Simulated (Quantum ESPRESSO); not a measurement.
AlP:

```
CELL_PARAMETERS angstrom
0.00000 2.72550 2.72550
2.72550 0.00000 2.72550
2.72550 2.72550 0.00000
ATOMIC_POSITIONS crystal
P 0.75000 0.75000 0.75000
Al 0.00000 0.00000 0.00000
```

* Program: Quantum ESPRESSO 7.5
* Task: single point
* Functional: PBE
* Potentials or basis: SSSP 1.3 efficiency PBE
* Cutoff: 748 eV
* Density cutoff: 5987 eV
* k mesh: 8 × 8 × 8
* Occupations: fermi-dirac, width 0.05 eV
* Spin: no spin polarisation

On this cell: pressure 2.8 GPa; largest force zero by symmetry; band gap on the k mesh 1.57 eV, indirect (least direct gap 3.35 eV).

The same run follows on a disturbed copy (atoms moved at random, drawn with an rms of 0.05 Å):

```
P Al
1.0
     0.00000    2.72550    2.72550
     2.72550    0.00000    2.72550
     2.72550    2.72550    0.00000
P Al
1 1
Direct
  0.76755 0.74862 0.73092
  0.00388 0.99124 0.99849
```

What changes?

The energy moves by +11.2 meV/atom; pressure 2.9 GPa; largest force 0.703 eV/Å; band gap on the k mesh 1.39 eV, indirect (least direct gap 3.18 eV).

Forces in eV/Å, atoms in the order of the input:
```
P    0.311  0.163 -0.609
Al  -0.311 -0.163  0.609
```

Stress tensor (GPa, compression positive):
```
 2.95  2.08 -0.52
 2.08  2.99 -1.05
-0.52 -1.05  2.81
```

A k mesh can miss the band edges.

Time and hardware: of two timed runs behind this (PBE single point; inputs of 2 atoms), the shorter needed 15 s of wall time and the longer 49 s, on one thread of Intel Xeon 6975P-C (Granite Rapids). Launch command: `OMP_NUM_THREADS=1 pw.x -in pw.in > pw.out`. The hosts were shared with other jobs.
